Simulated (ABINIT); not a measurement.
BaF2 (Frankdicksonite):

```xyz
3
Lattice="0.0000 3.1000 3.1000 3.1000 0.0000 3.1000 3.1000 3.1000 0.0000" Properties=species:S:1:pos:R:3 pbc="T T T"
Ba    0.0000    0.0000    0.0000
F     4.6501    4.6501    4.6501
F     1.5500    1.5500    1.5500
```

Program: ABINIT 10.8.3 (patched build). Alike in all runs: no spin polarisation; cell as given; smearing fermi-dirac 0.05 eV.

Task: Order these runs on this cell by their band gap on the k mesh, lowest first.
A. level r2SCAN; potentials or basis JTH PAW PBE v2.0; k mesh 6 × 6 × 6; cutoff (eV) 762; fine-grid cutoff 1360.57 eV; mesh quality not flagged
B. level PBE; potentials or basis JTH PAW PBE v2.0; k mesh 8 × 8 × 8; cutoff (eV) 626; fine-grid cutoff 1224.51 eV; mesh quality not flagged
C. level LDA; potentials or basis JTH PAW LDA v2.0; k mesh 3 × 3 × 3; cutoff (eV) 626; fine-grid cutoff 1224.51 eV; mesh quality coarse

Result: C (6.47 eV), B (6.77 eV), A (7.37 eV).

Caveats: some runs use coarse meshes; this set's barium file shifts pressures by 1.5 GPa and gaps by 0.1 eV against other sets; spin-orbit coupling is left out, which moves the levels of the heavy elements; an odd mesh through Γ misses points on the zone boundary, where band edges often lie (some runs).

A k mesh can miss the band edges, odd and even meshes differently.

Wall time of the runs with 3 atoms in the input: LDA single point, 5.2 s; r2SCAN single point, 84 s; PBE band structure, 93 s. They ran on one thread of Arm Neoverse V1. Launch command: `abinit run.abi > log 2>&1`. The times give a sense of scale, and aren't a controlled comparison. The hosts were shared with other jobs.
